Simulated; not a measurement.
**Hg: competing structures**

Computed with DFT r2SCAN, scalar-relativistic, plane waves, PAW. All cells share a 500 eV cutoff and Γ-centred k meshes spaced at most 0.3 Å⁻¹ (0.19 for metals, 2π included).

All energies are static (0 K, no zero-point motion). The comparison covers the computed candidates alone. The k mesh leaves about 4 meV/atom of noise in metals. Spin–orbit coupling is left out. No run is spin-polarised.

| # | started from | space group | atoms | V (Å³/atom) | ΔE (meV/atom) | gap on mesh (eV) |
| --- | --- | --- | --- | --- | --- | --- |
| 1 | database cell | I4/mmm (No. 139) | 1 | 26.8 | 0 | 0.00 |
| 2 | simple hexagonal type | P6/mmm (No. 191) | 1 | 26.3 | 0 | 0.00 |
| 3 | bcc type | Im-3m (No. 229) | 1 | 27.0 | 2 | 0.00 |
| 4 | omega type | P6/mmm (No. 191) | 3 | 27.0 | 2 | 0.00 |
| 5 | database cell | I4_1/amd (No. 141) | 2 | 26.8 | 4 | 0.00 |
| 6 | database cell | P6_3/mmc (No. 194) | 2 | 28.1 | 6 | 0.00 |
| 7 | database cell | R-3m (No. 166) | 1 | 26.8 | 8 | 0.00 |
| 8 | samarium (9R) type | R-3m (No. 166) | 3 | 28.1 | 9 | 0.00 |
| 9 | simple cubic type | Pm-3m (No. 221) | 1 | 27.4 | 9 | 0.00 |
| 10 | grey arsenic (A7) type, changed | R-3m (No. 166) | 1 | 27.4 | 9 | 0.00 |
| 11 | database cell | P6_3/mmc (No. 194) | 4 | 27.8 | 10 | 0.00 |
| 12 | database cell | Fmmm (No. 69) | 2 | 26.9 | 11 | 0.00 |
| 13 | database cell | R-3m (No. 166) | 1 | 26.3 | 14 | 0.00 |
| 14 | beta-tungsten (A15) type | Pm-3n (No. 223) | 8 | 28.3 | 19 | 0.18 |
| 15 | fcc type | Fm-3m (No. 225) | 1 | 27.5 | 24 | 0.00 |
| 16 | diamond type | Fd-3m (No. 227) | 2 | 38.8 | 193 | 0.00 |

The first two are tied within the noise. The first: Space group I4/mmm (No. 139), tetragonal, a = 3.789 Å, c = 3.730 Å. Hg is coordinated by 8 Hg at 3.26 Å and 6 Hg at 3.73–3.79 Å.

```cif
data_structure
_symmetry_space_group_name_H-M 'I4/mmm'
_symmetry_Int_Tables_number 139
_cell_length_a 3.7891
_cell_length_b 3.7891
_cell_length_c 3.7304
_cell_angle_alpha 90.000
_cell_angle_beta 90.000
_cell_angle_gamma 90.000
_cell_volume 53.56
loop_
_atom_site_label
_atom_site_type_symbol
_atom_site_symmetry_multiplicity
_atom_site_Wyckoff_symbol
_atom_site_fract_x
_atom_site_fract_y
_atom_site_fract_z
_atom_site_occupancy
Hg1 Hg 2 a 0.00000 0.00000 0.00000 1
```

The second: Space group P6/mmm (No. 191), hexagonal, a = 3.197 Å, c = 2.972 Å. Hg is coordinated by 2 Hg at 2.97 Å and 6 Hg at 3.20 Å.

Run times: 28 of the runs behind this (r2SCAN cell relaxation) took 5.1 s to 18 min of wall time each (median 1.7 min), on 1 to 4 threads of various Arm Neoverse and Intel Xeon processors (where recorded). Some hosts were shared, so the times are rough. The program was a development build.
